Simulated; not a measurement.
Input and command of a calculation (plane waves; scalar-relativistic PAW potentials unless the input names others):

```yaml
crystal:
  lattice:
    - [3.8738995426, 0.0, 0.0]
    - [0.0, 5.4785212724, 0.0]
    - [0.0, 0.0, 24.8108493139]
  atoms:
    - { symbol: Al, position: [0.5, 0.5, 0.342592061] }
    - { symbol: P, position: [0.0, 0.25, 0.342592061] }
    - { symbol: Al, position: [0.0, 0.0, 0.4206607215] }
    - { symbol: P, position: [0.5, 0.75, 0.4206607215] }
    - { symbol: Al, position: [0.5, 0.5199751252, 0.5038554583] }
    - { symbol: P, position: [0.0, 0.2529521221, 0.4988229628] }
    - { symbol: Al, position: [0.0, -0.058835618, 0.5688547586] }
    - { symbol: P, position: [0.5, 0.731780639, 0.5874530765] }
    - { symbol: Ni, position: [0.5, 0.092213878, 0.529840843], spin: 2.0 }
basis:
  ecutwfc: 500
kpoints:
  mp_grid: { grid: [9, 6, 1] }
hamiltonian:
  xc: r2scan
scf:
  occupations: { method: gaussian, width: 0.05 }
  mixing: { algorithm: broyden, beta: 0.7, ndim: 2 }
output:
  forces: true
  eigenvalues: true
magnetization:
  spin_polarized: true
efield:
  axis: 3
  dipole_correction: true
  ramp_width: 0.04
```

```bash
dft run input.yaml --threads 2 --pin off --max-ram 5120MiB --backend cpu --events-out ev --progress --plain --runs-dir out
```

Abridged log:
```
Basis set: ecut = 500 eV, 13291 PW (Γ), exchange–correlation on 120×160×768 points (64 copies of the dense FFT grid, shifted against one another)
Bands: 35, of which v1, the nominal top of the filled ones, is band 25 counted from 1 (24 counted from 0)
Symmetry: 2 space group operations
k-points: 20 of 54 (time reversal used)
SCF iter   1: F=—  HF=-11042.393798 eV  |F-HF|=—  |Δ(HF+E_count)|=         —  Δρ=2.10e-2 (↑2.10e-2 ↓1.57e-2) dr2=7.38e0  dr2_τ=4.12e-2  dr2_m=6.88e-1  M=0.537 μB ∫|m|=1.931 μB  β_m=0.96  ethr=3.10e-3  p= 0.000 e·Å  D=-3.20e-7 V/Å  ΔV_dip=0.00 eV  dr2_dipole=9.96e-4  V_vac-E_F(+/−)=5.51/5.51 eV  ⟨swp⟩=12.8  Hψ=9790  notcnv=0  defer=5
Mixer restart at iter 1: flushing history
efield: sawtooth ramp at fractional position 0.9450 (placed from the atoms, in the widest stretch of the axis that holds none; the zero of the levels goes with the place), width 0.0400; the density the first Hamiltonian is built on has a dipole p =  0.000 e·Å; the dipole correction subtracts the counter field D = -3.20e-7 V/Å, which shifts the + side's vacuum level by +0.00 eV against the − side's; the planar-averaged density in the ramp window peaks in size at 7.7e-7 e/Å³
spin=Collinear: LDOS preconditioning applied to the charge; magnetization (m = ρ↑ − ρ↓) channel mixes plain (no charge-response kernel on spin).
SCF iter   2: F=—  HF=-11043.926859 eV  |F-HF|=—  |Δ(HF+E_count)|=    1.53e0  Δρ=1.33e-2 (↑1.33e-2 ↓8.43e-3) dr2=9.53e-1  dr2_τ=7.62e-3  dr2_m=4.40e-1  M=0.000 μB ∫|m|=1.673 μB  β_m=0.70  ethr=3.10e-3  p=-0.021 e·Å  D=-7.08e-3 V/Å  ΔV_dip=0.18 eV  dr2_dipole=1.26e-2  V_vac-E_F(+/−)=4.22/4.05 eV  ⟨swp⟩=4.1  Hψ=3316  notcnv=0  defer=134  κ⁻¹=1.0e0(r=1)
spin=Collinear: Resta preconditioning applied to the charge; magnetization (m = ρ↑ − ρ↓) channel mixes plain (no charge-response kernel on spin).
SCF iter   3: F=—  HF=-11044.527808 eV  |F-HF|=—  |Δ(HF+E_count)|=   6.01e-1  Δρ=1.98e-2 (↑2.78e-3 ↓1.98e-2) dr2=2.02e0  dr2_τ=3.94e-3  dr2_m=3.90e-1  M=0.000 μB ∫|m|=1.166 μB  β_m=0.70  ethr=1.91e-3  p=-0.092 e·Å  D=-3.17e-2 V/Å  ΔV_dip=0.79 eV  dr2_dipole=8.80e-2  V_vac-E_F(+/−)=4.60/3.81 eV  ⟨swp⟩=3.6  Hψ=2957  notcnv=0  defer=144  κ⁻¹=6.9e-1(r=2)
SCF iter   4: F=—  HF=-11044.887242 eV  |F-HF|=—  |Δ(HF+E_count)|=   3.59e-1  Δρ=8.62e-3 (↑7.47e-3 ↓8.62e-3) dr2=9.28e-2  dr2_τ=1.66e-3  dr2_m=3.02e-1  M= 0.000 μB ∫|m|=1.060 μB  β_m=0.70  ethr=1.91e-3  p=-0.022 e·Å  D=-7.66e-3 V/Å  ΔV_dip=0.19 eV  dr2_dipole=1.22e-3  V_vac-E_F(+/−)=4.21/4.02 eV  ⟨swp⟩=3.1  Hψ=2999  notcnv=0  defer=136  κ⁻¹=3.4e-2(r=2)
SCF iter   5: F=—  HF=-11045.372271 eV  |F-HF|=—  |Δ(HF+E_count)|=         —  Δρ=1.18e-2 (↑3.94e-3 ↓1.18e-2) dr2=3.24e-1  dr2_τ=1.23e-3  dr2_m=2.95e-1  M= 0.000 μB ∫|m|=0.557 μB  β_m=0.70  ethr=1.86e-4  p=-0.057 e·Å  D=-1.94e-2 V/Å  ΔV_dip=0.48 eV  dr2_dipole=2.47e-2  V_vac-E_F(+/−)=4.42/3.94 eV  ⟨swp⟩=3.7  Hψ=2922  notcnv=0  defer=140  κ⁻¹=3.4e-2(r=2)
SCF iter   6: F=—  HF=-11045.531563 eV  |F-HF|=—  |Δ(HF+E_count)|=   1.59e-1  Δρ=5.09e-3 (↑1.15e-3 ↓5.09e-3) dr2=6.58e-2  dr2_τ=1.99e-4  dr2_m=4.62e-2  M=0.000 μB ∫|m|=0.320 μB  β_m=0.70  ethr=1.86e-4  p=-0.022 e·Å  D=-7.51e-3 V/Å  ΔV_dip=0.19 eV  dr2_dipole=1.17e-3  V_vac-E_F(+/−)=4.19/4.00 eV  ⟨swp⟩=3.1  Hψ=2942  notcnv=0  defer=146  κ⁻¹=5.7e-2(r=2)
SCF iter   7: F=—  HF=-11045.546455 eV  |F-HF|=—  |Δ(HF+E_count)|=   1.49e-2  Δρ=2.39e-3 (↑2.39e-3 ↓1.40e-3) dr2=7.43e-2  dr2_τ=4.74e-5  dr2_m=1.66e-3  M= 0.000 μB ∫|m|=0.141 μB  β_m=0.70  ethr=1.32e-4  p=-0.030 e·Å  D=-1.05e-2 V/Å  ΔV_dip=0.26 eV  dr2_dipole=9.47e-3  V_vac-E_F(+/−)=4.19/3.93 eV  ⟨swp⟩=3.2  Hψ=3129  notcnv=0  defer=143  κ⁻¹=2.4e-1(r=2)
SCF iter   8: F=—  HF=-11045.544398 eV  |F-HF|=—  |Δ(HF+E_count)|=   2.06e-3  Δρ=1.24e-3 (↑1.24e-3 ↓5.48e-4) dr2=1.11e-2  dr2_τ=1.28e-5  dr2_m=9.72e-4  M=0.000 μB ∫|m|=0.118 μB  β_m=0.70  ethr=1.32e-4  p=-0.009 e·Å  D=-3.06e-3 V/Å  ΔV_dip=0.08 eV  dr2_dipole=2.44e-5  V_vac-E_F(+/−)=4.09/4.01 eV  ⟨swp⟩=2.5  Hψ=2026  notcnv=0  defer=140  κ⁻¹=7.1e-2(r=2)
   ...
SCF iter  27: F=—  HF=-11045.551279 eV  |F-HF|=—  |Δ(HF+E_count)|=   1.64e-9  Δρ=7.91e-7 (↑5.99e-7 ↓7.91e-7) dr2=7.33e-10  dr2_τ=7.43e-12  dr2_m=2.31e-9  M=0.000 μB ∫|m|=0.000 μB  β_m=0.70  ethr=7.37e-12  p=-0.007 e·Å  D=-2.55e-3 V/Å  ΔV_dip=0.06 eV  dr2_dipole=2.35e-10  V_vac-E_F(+/−)=4.08/4.01 eV  ⟨swp⟩=2.3  Hψ=2057  notcnv=0  defer=140  κ⁻¹=8.1e-2(r=2)
SCF iter  28: F=—  HF=-11045.551279 eV  |F-HF|=—  |Δ(HF+E_count)|=   2.18e-9  Δρ=8.59e-7 (↑8.59e-7 ↓1.84e-7) dr2=2.27e-9  dr2_τ=5.10e-12  dr2_m=1.11e-9  M=0.000 μB ∫|m|=0.000 μB  β_m=0.70  ethr=1.47e-12  p=-0.007 e·Å  D=-2.54e-3 V/Å  ΔV_dip=0.06 eV  dr2_dipole=7.93e-11  V_vac-E_F(+/−)=4.08/4.01 eV  ⟨swp⟩=2.5  Hψ=2553  notcnv=0  defer=140  κ⁻¹=3.6e-1(r=2)
SCF iter  29: F=—  HF=-11045.551279 eV  |F-HF|=—  |Δ(HF+E_count)|=  1.64e-10  Δρ=6.72e-7 (↑2.05e-7 ↓6.72e-7) dr2=9.41e-10  dr2_τ=3.24e-12  dr2_m=8.75e-10  M=0.000 μB ∫|m|=0.000 μB  β_m=0.70  ethr=1.47e-12  p=-0.007 e·Å  D=-2.54e-3 V/Å  ΔV_dip=0.06 eV  dr2_dipole=9.41e-12  V_vac-E_F(+/−)=4.08/4.01 eV  ⟨swp⟩=2.8  Hψ=2545  notcnv=0  defer=140  κ⁻¹=8.9e-2(r=2)
SCF iter  30: F=—  HF=-11045.551279 eV  |F-HF|=—  |Δ(HF+E_count)|=  7.53e-10  Δρ=3.57e-7 (↑3.57e-7 ↓2.34e-7) dr2=4.72e-10  dr2_τ=1.48e-12  dr2_m=4.16e-10  M=0.000 μB ∫|m|=0.000 μB  β_m=0.70  ethr=1.47e-12  p=-0.007 e·Å  D=-2.55e-3 V/Å  ΔV_dip=0.06 eV  dr2_dipole=1.63e-10  V_vac-E_F(+/−)=4.08/4.01 eV  ⟨swp⟩=2.2  Hψ=2478  notcnv=0  defer=140  κ⁻¹=1.5e-1(r=2)
SCF iter  31: F=—  HF=-11045.551279 eV  |F-HF|=—  |Δ(HF+E_count)|=  7.28e-11  Δρ=2.39e-7 (↑2.11e-7 ↓2.39e-7) dr2=1.48e-10  dr2_τ=8.06e-13  dr2_m=2.43e-10  M=0.000 μB ∫|m|=0.000 μB  β_m=0.70  ethr=1.00e-12  p=-0.007 e·Å  D=-2.54e-3 V/Å  ΔV_dip=0.06 eV  dr2_dipole=5.77e-11  V_vac-E_F(+/−)=4.08/4.01 eV  ⟨swp⟩=14.7  Hψ=7680  notcnv=0  κ⁻¹=1.2e-1(r=2)
SCF iter  32: F=—  HF=-11045.551279 eV  |F-HF|=—  |Δ(HF+E_count)|=  4.07e-10  Δρ=3.31e-7 (↑8.27e-8 ↓3.31e-7) dr2=5.78e-10  dr2_τ=6.50e-13  dr2_m=1.04e-10  M=0.000 μB ∫|m|=0.000 μB  β_m=0.70  ethr=1.00e-12  p=-0.007 e·Å  D=-2.54e-3 V/Å  ΔV_dip=0.06 eV  dr2_dipole=2.43e-12  V_vac-E_F(+/−)=4.08/4.01 eV  ⟨swp⟩=2.7  Hψ=2691  notcnv=0  κ⁻¹=1.4e-1(r=2)
SCF iter  33: F=—  HF=-11045.551279 eV  |F-HF|=—  |Δ(HF+E_count)|=  8.19e-11  Δρ=3.59e-7 (↑3.59e-7 ↓1.25e-7) dr2=8.80e-10  dr2_τ=7.82e-13  dr2_m=8.37e-11  M=0.000 μB ∫|m|=0.000 μB  β_m=0.70  ethr=1.00e-12  p=-0.007 e·Å  D=-2.54e-3 V/Å  ΔV_dip=0.06 eV  dr2_dipole=3.45e-13  V_vac-E_F(+/−)=4.08/4.01 eV  ⟨swp⟩=3.3  Hψ=2892  notcnv=0  κ⁻¹=2.1e-1(r=2)
SCF iter  34: F=-11045.551279 eV  HF=-11045.551279 eV  |F-HF|=3.09e-11  |Δ(HF+E_count)|=  3.64e-11  Δρ=1.20e-7 (↑6.07e-8 ↓1.20e-7) dr2=5.46e-11  dr2_τ=1.42e-13  dr2_m=3.85e-11  M=0.000 μB ∫|m|=0.000 μB  ethr=1.00e-12  p=-0.007 e·Å  D=-2.54e-3 V/Å  ΔV_dip=0.06 eV  dr2_dipole=1.46e-11  V_vac-E_F(+/−)=4.08/4.01 eV  ⟨swp⟩=2.2  Hψ=2567  notcnv=0
SCF 1 converged in 34 iterations: F = -11045.551279 eV  dr2 = 5.46e-11
WARN: the starting moments were not kept: the SCF closed with an absolute magnetisation of 2.6e-5 μB, where they sum to 2 μB in size (1 site). That is at most 0.1 of that sum. Measured as dr2_m measures the in/out step, that magnetisation stands 1.1e-10 eV from none, at or under the dr2_threshold of 1.0e-7 eV: it is no larger than a step whose dr2_m would equal this threshold. The system may hold no moment; this SCF shows only that its start led to no more than that. To try another start: raise the starting moments (crystal.atoms[].spin, magnetization.per_species, magnetization.initial_magneti ...
this state was not tested for a lower state beside it, because the mixer in use, unlike msr1, does not test its closes by its own steps (another_mixer; see scf.mixing.algorithm and scf.lower_state_search)
SCF converged after 34 iterations
Magnetization: 0.0000 μB (25.0000 up, 25.0000 down)
Absolute magnetization: 0.0000 μB (∫|ρ↑−ρ↓|, with the PAW one-centre terms)
Spin contamination: 0.0000 ħ² per cell (⟨S²⟩ above its minimum at these occupations)
Per-site moments (μB) at R_I (Å): [(-1.75104618e-6, 0.97856108), (1.29704495e-6, 0.97856108), (-1.01194384e-7, 0.97856108), (1.34744703e-6, 0.97856108), (-2.60933705e-7, 0.98037033), (5.86364353e-7, 0.93333519), (-5.39606349e-7, 0.94790402), (5.03164087e-7, 0.94790402), (5.09777113e-6, 0.93333519)]
Free energy (F): -11045.551279 eV
Harris-Foulkes:  -11045.551279 eV  (|F-HF|=3.09e-11)
Internal energy: -11045.551279 eV  (E = F + TS)
E sigma→0 (E₀):  -11045.551279 eV
Fermi energy:    -0.395005 eV
Dipole field:    D = -0.002547 V/Å  (p = -0.007413 e·Å, saw-weighted, corrected)
Work function:   Φ+ = 4.0753 eV   Φ− = 4.0121 eV
Levels:          The Fermi level and band energies are counted from a zero that moves with the ramp; work functions are not
--- Forces (eV/Å), atoms counted from 1 ---
  atom   1  Al     0.00000000    -1.58675836     1.50183178
  atom   2  P      0.00000000     0.71774310    -1.15463747
  atom   3  Al     0.00000000     0.47172695    -0.18757323
  atom   4  P      0.00000000     0.39203893    -0.18288660
  atom   5  Al     0.00000000     0.00024520     0.00178192
  atom   6  P      0.00000000     0.00836319     0.00906287
  atom   7  Al     0.00000000    -0.00613820     0.00273311
  atom   8  P      0.00000000     0.01022010     0.01255470
  atom   9  Ni     0.00000000    -0.00743920    -0.00286473
```

Apart from outputs, empty bands and the relaxation, which only the reference makes, the input differs from a reference run on usual settings in kpoints.mp_grid.grid: [7, 5, 1] → [9, 6, 1]; scf.mixing.algorithm: not typed → "broyden"; scf.mixing.beta: not typed → 0.7; scf.mixing.ndim: not typed → 2. The reference, at the same geometry, ended its own course with largest force 2.188 eV/Å (on an atom or along a direction that it held fixed), gap on the mesh 0.58 eV. This run converged in 34 SCF iterations with an energy at zero smearing 0.34 meV/atom below the reference's, largest force 2.185 eV/Å, gap on the mesh 0.57 eV.

Time: 2.4 min on 2 threads of Intel(R) Xeon(R) 6975P-C (Granite Rapids), with other jobs on the host, peak memory 1.8 GiB.